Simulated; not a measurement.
**Ga₂SeS (P-3m1), generalised stacking fault**

Theory: DFT PBEsol, scalar-relativistic, plane waves, PAW. Cutoff 420 eV, Γ-centred 8×8×2 k-points, Gaussian smearing of 0.05 eV. No spin polarisation. Energies are free energies at this smearing, counted from the undisturbed cell; pressure is positive in compression.

Reference structure (relaxed at this level; it needn't be the usual structure):

```xyz
8
Lattice="-3.6578 0.0000 0.0000 -1.8289 -3.1678 0.0000 0.0000 0.0000 16.2098" Properties=species:S:1:pos:R:3 pbc="T T T"
Ga   -1.8289   -1.0559   13.2727
Ga   -3.6578   -2.1119    2.9371
Ga   -3.6578   -2.1119    5.3715
Ga   -1.8289   -1.0559   10.8383
Se   -3.6578   -2.1119   14.4858
Se   -1.8289   -1.0559    1.7240
S    -1.8289   -1.0559    6.4150
S    -3.6578   -2.1119    9.7947
```

The cell holds layers and no dispersion correction was added, so their binding is poorly described.

The cut lies on the cell's a–b face, a (0 0 1) plane (indices in the standard cell, whose axes needn't be the Cartesian ones shown) of area 11.59 Å², between layers 3.45 Å apart. Vector c is tilted by f times 1·a + 0·b (length 3.658 Å) with the atoms' Cartesian places fixed: one unrelaxed fault a cell.

```tsv
f	γ (mJ/m²)
0.0000	0
0.1000	4
0.2000	14
0.3000	28
0.4000	39
0.5000	44
```

(1) Predict the shear traction, the slope of γ along the slip (GPa) at each point.

Answers

(1)
```
     f shear traction, the slope of γ along the slip (GPa)
0.0000                                                  0.0
0.1000                                                  0.2
0.2000                                                  0.3
0.3000                                                  0.4
0.4000                                                  0.2
0.5000                                                  0.0
```

Cost: 6 runs of about 3.9 core-minutes in all, on Arm Neoverse V1 (shared hosts).